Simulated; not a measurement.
# Zn2SeS (P-4m2): a series of runs, part 3 of 3

Earlier steps stand in the parts before.

## 5. Relaxation of cell and atoms, PBEsol+D4

input.yaml reads:

```yaml
crystal:
  lattice:
    - [3.90928706, 0.0, 0.0]
    - [0.0, 3.90928706, 0.0]
    - [0.0, 0.0, 5.52211514]
  atoms:
    - { symbol: Se, position: [0.0, 0.0, 0.5] }
    - { symbol: Zn, position: [0.0, 0.5, 0.23693637] }
    - { symbol: Zn, position: [0.5, 0.0, 0.76306363] }
    - { symbol: S, position: [0.5, 0.5, 0.0] }
hamiltonian:
  xc: pbesol
  pseudopotentials: { kind: paw }
  dispersion: d4
kpoints:
  mp_grid: { grid: [7, 7, 5] }
scf:
  occupations: { method: fermi_dirac, width: 0.05 }
output:
  forces: true
  stress: true
  eigenvalues: true
  write_density: true
  write_potential: true
  elf: true
  volumetric_format: npy
relax:
  f_tol: 0.01
  max_steps: 40
  cell: { stress_tol: 0.05 }
```

Potentials or basis: built-in PAW.

Started as:

```
$ dft run input.yaml --threads 2 --pin off --max-ram 5632MiB --backend cpu --events-out ev --progress --plain --runs-dir out
```

The log of the run:

```text
Warning: RAYON_NUM_THREADS=2 ignored (pool sized by the plan → 2); use --threads N
Engine: dft, x86_64-unknown-linux-gnu
Pseudopotentials: kind: paw
Pseudopotential: Se, paw, valence charge 16, recommended cutoff 420 eV (normal), Se.paw
Pseudopotential: Zn, paw, valence charge 12, recommended cutoff 420 eV (normal), Zn.paw
Pseudopotential: S, paw, valence charge 6, recommended cutoff 420 eV (normal), S.paw
Functional definition: PBEsol
  exchange = pbesol_x
  correlation = pbesol_c
Crystal: 4 atoms, lattice volume = 84.392 Å³
Basis set: ecut = 420 eV, 1675 PW (Γ), exchange–correlation on 54×54×80 points (8 copies of the dense FFT grid, shifted against one another)
Bands: 28, of which v1, the nominal top of the filled ones, is band 23 counted from 1 (22 counted from 0)
Symmetry: 8 space group operations
Space group: P-4m2 (ITA 115), of the structure as read, at distance tolerance 4.4e-5 Å
k-points: 30 of 245 (time reversal used)
Non-local potential: Se, projectors of the file, l = 0: 2, l = 1: 2, l = 2: 3, l = 3: 1
Non-local potential: Zn, projectors of the file, l = 0: 2, l = 1: 2, l = 2: 3, l = 3: 1
Non-local potential: S, projectors of the file, l = 0: 2, l = 1: 2, l = 2: 2
PAW form: soft (Blöchl's): semilocal exchange-correlation on the pseudo side does not see the compensation charge
PAW frozen core: Se, regenerated for the run's functional, and the local potential with it (the file was generated under x = pbe(κ = 0.804, μ = 0.2195149727645171), c = pbe(β = 0.06672455060314922))
PAW frozen core: Zn, regenerated for the run's functional, and the local potential with it (the file was generated under x = pbe(κ = 0.804, μ = 0.2195149727645171), c = pbe(β = 0.06672455060314922))
PAW frozen core: S, regenerated for the run's functional, and the local potential with it (the file was generated under x = pbe(κ = 0.804, μ = 0.2195149727645171), c = pbe(β = 0.06672455060314922))
PAW one-centre angular grid: Se, 590 points (default); XC on 64 Gauss nodes
PAW one-centre angular grid: Zn, 590 points (default); XC on 64 Gauss nodes
PAW one-centre angular grid: S, 110 points (default); XC on 64 Gauss nodes
Initial density: superposition of atomic densities (neutral atoms: chi_scale 0, normalization atom), corrected by the library's trained network
Initial wavefunctions: pseudopotential atomic-orbital guess
Functional: x = pbesol(κ = 0.804, μ = 0.12345679012345678), c = pbesol(β = 0.046)
SCF iter   1: F=—  HF=-12874.580416 eV  |F-HF|=—  |Δ(HF+E_count)|=         —  Δρ=4.76e-3  dr2=2.23e-2  ethr=1.77e-3  ⟨swp⟩=5.9  Hψ=3851  notcnv=0
preconditioner: auto → Resta (q_TF=auto, 2.466 Å⁻¹)  ε∞=6.0  [insulator: Δε(μ)=1.456 eV  Ē_g=10.838 eV  σ=0.050 eV  W_gap=1.00  n_scr=20 (ndim 8)  ℏωp=24.3 eV  f_vac=0.070  D(μ)=0.00/eV (n_scr^D=0)  ε∞_Penn≈6.0]
SCF iter   2: F=—  HF=-12874.574063 eV  |F-HF|=—  |Δ(HF+E_count)|=   6.35e-3  Δρ=1.74e-3  dr2=4.71e-3  ethr=4.86e-5  ⟨swp⟩=2.0  Hψ=1637  notcnv=0  defer=6
SCF iter   3: F=—  HF=-12874.573226 eV  |F-HF|=—  |Δ(HF+E_count)|=   8.37e-4  Δρ=1.34e-3  dr2=1.11e-3  ethr=1.02e-5  ⟨swp⟩=2.0  Hψ=1323  notcnv=0  defer=6
SCF iter   4: F=—  HF=-12874.572859 eV  |F-HF|=—  |Δ(HF+E_count)|=   3.67e-4  Δρ=3.89e-4  dr2=1.47e-4  ethr=2.42e-6  ⟨swp⟩=2.0  Hψ=1213  notcnv=0  defer=6
SCF iter   5: F=—  HF=-12874.572920 eV  |F-HF|=—  |Δ(HF+E_count)|=   6.06e-5  Δρ=1.04e-4  dr2=1.46e-5  ethr=3.21e-7  ⟨swp⟩=2.9  Hψ=1350  notcnv=0  defer=6
SCF iter   6: F=—  HF=-12874.572905 eV  |F-HF|=—  |Δ(HF+E_count)|=   1.46e-5  Δρ=3.92e-5  dr2=1.32e-6  ethr=3.18e-8  ⟨swp⟩=2.0  Hψ=1353  notcnv=0  defer=6
SCF iter   7: F=—  HF=-12874.572907 eV  |F-HF|=—  |Δ(HF+E_count)|=   1.57e-6  Δρ=1.01e-5  dr2=1.13e-7  ethr=2.87e-9  ⟨swp⟩=2.0  Hψ=1501  notcnv=0  defer=6
SCF iter   8: F=-12874.572907 eV  HF=-12874.572907 eV  |F-HF|=6.03e-9  |Δ(HF+E_count)|=   8.96e-8  Δρ=4.66e-6  dr2=1.55e-8  ethr=2.17e-10  ⟨swp⟩=12.6  Hψ=7240  notcnv=0
SCF 1 converged in 8 iterations: F = -12874.572907 eV  dr2 = 1.55e-8
[... 41 lines left out ...]
SCF iter   3: F=—  HF=-12874.596945 eV  |F-HF|=—  |Δ(HF+E_count)|=   8.90e-8  Δρ=1.26e-5  dr2=5.02e-8  ethr=1.21e-9  ⟨swp⟩=2.0  Hψ=1320  notcnv=0
SCF iter   4: F=—  HF=-12874.596944 eV  |F-HF|=—  |Δ(HF+E_count)|=   1.60e-7  Δρ=2.42e-6  dr2=2.99e-9  ethr=1.09e-10  ⟨swp⟩=2.0  Hψ=1379  notcnv=0
SCF iter   5: F=—  HF=-12874.596944 eV  |F-HF|=—  |Δ(HF+E_count)|=   9.29e-9  Δρ=1.51e-6  dr2=9.23e-10  ethr=6.50e-12  ⟨swp⟩=2.0  Hψ=1530  notcnv=0
SCF iter   6: F=—  HF=-12874.596944 eV  |F-HF|=—  |Δ(HF+E_count)|=   1.66e-9  Δρ=4.00e-7  dr2=1.02e-10  ethr=2.01e-12  ⟨swp⟩=2.0  Hψ=1530  notcnv=0
SCF iter   7: F=-12874.596944 eV  HF=-12874.596944 eV  |F-HF|=1.09e-11  |Δ(HF+E_count)|=  1.27e-10  Δρ=1.08e-7  dr2=1.42e-11  ethr=1.00e-12  ⟨swp⟩=5.8  Hψ=3828  notcnv=0
SCF 5 converged in 7 iterations: F = -12874.596944 eV  dr2 = 1.42e-11
relax step   5: F+E_penalty+E_count = -12874.59694448 eV  Δ(F+E_penalty+E_count) = +1.051e-3 eV  max|allowed force component| = 1.155e-4 eV/Å  Δτ_max = 0.0000 Å  P = -0.002 GPa  Ω = 81.408 Å³  stress off target by 2.35e-3 GPa  SCF on the basis re-selected at this cell (its energy is not comparable with the rows above)  (7 SCF iters)
basis re-selected at this cell: Δ(F+E_penalty+E_count) = +1.051e-3 eV, ΔP = -0.001 GPa vs the last step (what re-selecting the basis moved, of the pressure what is left beyond the Pulay correction that the steps carried, after the strain that the cell walked since its last selection, with what the two solves' SCF thresholds leave and, on support functions, any second-order correction that the steps lacked; it is no measure of the basis error at this ecutwfc). This SCF's stress stands 2.35e-3 GPa from its target on what of the cell is left free (relax.cell.stress_tol is 5.00e-2 GPa) and its largest allowed force component is 1.16e-4 eV/Å (relax.f_tol is 1.00e-2 eV/Å): within both
SCF converged after 7 iterations
Free energy (F): -12874.596944 eV
Harris-Foulkes:  -12874.596944 eV  (|F-HF|=1.09e-11)
Internal energy: -12874.596944 eV  (E = F + TS)
E sigma→0 (E₀):  -12874.596944 eV
Fermi energy:    7.672867 eV
--- Per-component energies (eV) ---
  E_band       = -364.157368
  E_kinetic    = 490.005237
  E_local      = -6508.966896  (includes V_loc(G=0)·N_el)
  E_nonlocal   = 666.025844
  E_hartree    = 2929.421840
  E_xc         = -471.888848
  E_vxc        = -291.939032  (∫ρ·V_xc dr)
  E_paw        = -6033.198576  (= ΣΔE_a)
  E_vpaw       = -578.125085  (= ΣTr[D̂ρ^β])
  E_aug_tail   = -0.001298  (compensation charges beyond the density's cutoff)
  E_ewald      = -3947.911431
  E_disp       = -0.747927  (pairwise vdW)
  E_core_change = 2.665110  (= ΣΔE_core)
  E_smearing   = -0.000000  (= −TS)
  E_closure    = -0.000000  (closes the sum)
  Σ components = -12874.596944   (vs F -12874.596944, Δ=0.00e0)
--- Forces (eV/Å), atoms counted from 1 ---
  atom   1  Se    -0.00000000     0.00000000     0.00000000
  atom   2  Zn     0.00000000     0.00000000     0.00011552
  atom   3  Zn     0.00000000    -0.00000000    -0.00011552
  atom   4  S     -0.00000000     0.00000000     0.00000000
  max |Σ_I F_I| component: 8.33e-17 eV/Å
--- Stress (GPa, compression-positive) ---
       -0.002351       0.000000       0.000000
        0.000000      -0.002351      -0.000000
        0.000000      -0.000000      -0.002072
  P = ⅓ Tr σ = -0.0023 GPa (-0.023 kbar)
--- Band table (eV; the first three rows and the last of 30) ---
  k-point 0: bands = ["-40.0004", "-40.0004", "-39.9988", "-39.9885", "-39.9829", "-6.7259", "-5.4604", "0.0754", "0.1327", "0.1327", "0.1724", "0.4716", "0.4716", "0.6136", "0.6139", "0.6854", "0.8321", "1.9073", "4.3486", "4.3486", "6.7628", "6.8290", "6.8290", "8.4532", "9.7621", "10.3937", "12.7698", "12.7698"]
  k-point 1: bands = ["-40.0004", "-40.0004", "-39.9988", "-39.9885", "-39.9829", "-6.6238", "-5.6051", "0.0687", "0.1547", "0.1547", "0.1567", "0.4331", "0.4331", "0.6003", "0.6194", "0.6795", "0.6956", "2.3849", "4.5214", "4.5214", "5.8638", "6.5366", "6.5366", "9.3903", "9.9993", "10.5817", "12.2837", "13.2212"]
  k-point 2: bands = ["-40.0004", "-40.0004", "-39.9988", "-39.9885", "-39.9829", "-6.3415", "-5.9546", "0.0585", "0.1263", "0.2106", "0.2106", "0.3513", "0.3513", "0.5620", "0.6089", "0.6328", "0.6662", "3.3774", "4.5748", "4.9448", "4.9448", "5.9424", "5.9424", "10.3294", "10.8668", "10.8861", "11.4491", "14.3453"]
  k-point 29: bands = ["-40.0005", "-40.0005", "-39.9986", "-39.9877", "-39.9831", "-5.5268", "-5.4480", "0.2299", "0.2331", "0.3648", "0.4193", "0.5224", "0.5445", "0.6126", "0.6211", "0.9031", "0.9696", "1.8751", "1.9792", "3.4548", "3.7546", "4.3228", "4.4809", "11.3287", "11.8700", "12.2813", "12.7667", "13.8803"]
--- Relaxed structure (4 steps of the walk, 4 accepted, 1 SCFs on fresh bases) ---
  F+E_penalty+E_count = -12874.59694448 eV   max|allowed force component| = 1.155e-4 eV/Å   (the final SCF, on the basis selected at the relaxed cell)
  cell:  # Å, volume = 81.4076 Å³
    - [3.8617330327357724, -1.7164764674318428e-34, 2.059771760918211e-33]
    - [-1.7164764674318428e-34, 3.8617330327357724, 0.0]
    - [2.9095578429870827e-33, 0.0, 5.458838202777761]
  atoms:
    - { symbol: Se, position: [-4.4338952943212936e-34, 2.0590230357872116e-84, 0.5] }
    - { symbol: Zn, position: [7.389825490535488e-34, 0.5, 0.23645977900057963] }
    - { symbol: Zn, position: [0.5, -2.5570091047864405e-68, 0.7635402209994204] }
    - { symbol: S, position: [0.5, 0.5, 2.1382117680737565e-50] }
```

v_z.tsv:

```text
# z_ang	v_es[eV]	v_tot[eV]
# format = dft-planar-average/11
# xc	pbesol
# density_cutoff_ev	1680
# datasets	Se=:simpson_from_first_knot:soft:shift=-935943	Zn=:simpson_from_first_knot:soft:shift=-765113	S=:simpson_from_first_knot:soft:shift=-322627
# lattice	3.861733033	-0.000000000	0.000000000
# lattice	-0.000000000	3.861733033	0.000000000
# lattice	0.000000000	0.000000000	5.458838203
# sites	4
# site	34	-0.000000000	0.000000000	2.729419101
# site	30	0.000000000	1.930866516	1.290795675
# site	30	1.930866516	-0.000000000	4.168042528
# site	16	1.930866516	1.930866516	0.000000000
0.000000	3.622773e0	-6.493175e0
0.136471	3.658611e0	-6.389931e0
0.272942	3.810293e0	-6.078877e0
0.409413	3.996658e0	-5.717827e0
0.545884	4.187380e0	-5.442658e0
0.682355	4.375776e0	-5.319851e0
[... 32 lines left out ...]
5.185896	3.810293e0	-6.078877e0
5.322367	3.658611e0	-6.389931e0
```

It took 7.1 s on 2 threads of AMD EPYC 9R45 (Zen 5), shared host; peak memory 0.47 GiB.

Results:

```yaml
Free_energy: -12874.5969 eV
Relaxed_volume: 20.35 Å³/atom
Relaxed_cell: a = 3.862 Å, b = 3.862 Å, c = 5.459 Å, α = 90.00°, β = 90.00°, γ = 90.00°
Space_group_after_relaxing_to_0.05_Å: P-4m2 (No. 115)
Energy_gained_by_relaxing: 6.0 meV/atom
Ionic_steps: 5
Pressure_after_relaxing: 0.0 GPa
Band_gap_on_the_k_mesh: 1.62 eV, direct
```

The path:
```
step  energy change (eV)  largest force (eV/Å)  volume (Å³)
   1              0.0000                0.0077        84.39
   2             -0.0220                0.0489        82.34
   3             -0.0251                0.0008        81.35
   4             -0.0251                0.0000        81.41
   5             -0.0240                0.0001        81.41
```

Final structure:
```xyz
4
Lattice="3.8617 0.0000 0.0000 0.0000 3.8617 0.0000 0.0000 0.0000 5.4588" Properties=species:S:1:pos:R:3 pbc="T T T"
Se    0.0000    0.0000    2.7294
Zn    0.0000    1.9309    1.2908
Zn    1.9309    0.0000    4.1680
S     1.9309    1.9309    0.0000
```

Levels at points of the mesh, in eV from the valence-band top:
```tsv
k point	band 20	band 21	band 22	band 23	band 24	band 25	band 26	band 27
(0.00, 0.00, 0.00)	-2.48	-0.07	0.00	0.00	1.62	2.93	3.56	5.94
```

Caveat: odd divisions of the mesh miss points on the zone boundary, where band edges often lie, so the gap on the mesh can be too wide; the plane-wave basis is chosen anew once the cell has moved, so the energies of steps on either side of that aren't comparable; the PAW data sets come from PBE, with cores solved anew for the run's functional, which leaves a small shift of forces and pressure. Expect the measured gap to be larger: semilocal functionals such as PBEsol lack the derivative discontinuity.

## 6. The runs side by side

| level | gap on the mesh (eV) | pressure (GPa) | relaxed volume (Å³/atom) |
| --- | --- | --- | --- |
| PBEsol | 1.55 | 0.0 | 20.73 |
| PBEsol+D3(BJ) | 1.67 | 0.0 | 20.13 |
| PBEsol+D3(BJ)-ATM | 1.65 | 0.0 | 20.23 |
| PBEsol+D4 | 1.62 | 0.0 | 20.35 |

Alike in all rows: task relaxation of cell and atoms; potentials or basis built-in PAW; no spin polarisation; cell relaxed; k mesh 7 × 7 × 5; cutoff (eV) 420; smearing fermi-dirac 0.05 eV.

Caveats: odd divisions of the mesh miss points on the zone boundary, where band edges often lie, so the gap on the mesh can be too wide; the plane-wave basis is chosen anew once the cell has moved, so the energies of steps on either side of that aren't comparable; the PAW data sets come from PBE, with cores solved anew for the run's functional, which leaves a small shift of forces and pressure.

Absolute energies hang on the potentials; compare differences alone.
